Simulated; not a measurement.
# Could CaH2O2 exist in this structure?

Plane-wave DFT with scalar-relativistic PAW potentials. The crystal relaxes under PBE to P-3m1 with a = 3.623 Å, c = 4.999 Å, 11.37 Å³/atom. No spin polarisation.

Space group P-3m1 (No. 164). a = 3.623 Å, b = 3.623 Å, c = 4.999 Å, α = 90.00°, β = 90.00°, γ = 120.00°
| atom | site | symmetry | x | y | z |
| --- | --- | --- | --- | --- | --- |
| Ca | 1a | -3m. | 0.0000 | 0.0000 | 0.0000 |
| H | 2d | 3m. | 0.3333 | 0.6667 | 0.5770 |
| O | 2d | 3m. | 0.3333 | 0.6667 | 0.7712 |

Task: Test it against the elements, against displacements at the zone centre and against strain.

Result:
- Energy over the elements: -1.884 eV/atom (PBE, standard states in the same functional, gases uncorrected)
- Optical modes at Γ: all 12 real, 248 to 3658 cm⁻¹ (PBEsol, without the LO-TO term)
- Least eigenvalue of the elastic tensor: 10 GPa (PBEsol)

It passes all three tests. So it is a local minimum against everything tried and bound against the elements. Modes at other wave vectors, other structures and decomposition into other compounds weren't tested here. The modes and the tensor belong to cells relaxed at their own level (10.47 Å³/atom for the tensor), not to the cell shown; modes and shear constants soften as a cell grows, so the larger cell shown may fail a test that the smaller one passes.

Cost: 3 runs of about 3.7 core-minutes in all, on AMD EPYC 7B13 (Zen 3), Intel Xeon Platinum 8259CL (Skylake/Cascade Lake) (shared hosts).